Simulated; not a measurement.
## LaSe under changes of volume

One of the cells (27.818 Å³/atom); the others are scaled copies at fixed shape and fractional positions:

```
La Se
1.0
     0.00000    3.03000    3.03000
     3.03000    0.00000    3.03000
     3.03000    3.03000    0.00000
La Se
1 1
Direct
  0.00000 0.00000 0.00000
  0.50000 0.50000 0.50000
```

| Property | Result |
| --- | --- |
| Program | unnamed code |
| Functional | PBE |
| Potentials or basis | built-in PAW |
| Cutoff | 420 eV (not typed: the program's choice for these potentials) |
| k mesh | 8 × 8 × 8 |
| Occupations | fermi-dirac, width 0.05 eV |
| Spin | no spin polarisation |

```tsv
volume (Å³/atom)	energy over the lowest point (meV/atom)	pressure (GPa)
26.149	?	?
26.705	26.36	5.1
27.262	11.87	3.3
27.818	3.29	1.7
28.374	0.00	0.3
28.931	1.47	-1.0
29.487	7.20	-2.2
```

Q: What does the run at 26.149 Å³/atom give?

A: Energy over the lowest point 47.45 meV/atom; pressure 7.1 GPa.

Worked out: A Birch-Murnaghan fit of order 3 (a polynomial in V^(-2/3)) to the other rows has its minimum at 28.47 Å³/atom with B0 = V·E''(V) = 69 GPa and B' = 4.5. It gives 47.39 meV/atom at 26.149 Å³/atom, against the run's 47.45, and -dE/dV = 7.1 GPa, against 7.1.

Energies are extrapolated to zero smearing.

Time and hardware: 7 timed runs behind this (PBE single point; inputs of 2 atoms) took 1.9 to 2.8 s of wall time each (median 2.6 s), on one thread of Intel Xeon at 2.3 GHz. Launch command: `dft run input.yaml --threads 1 --pin off --max-ram 3584MiB --backend cpu --events-out ev --progress --plain --runs-dir out`. The hosts were shared, and the program was a development build.
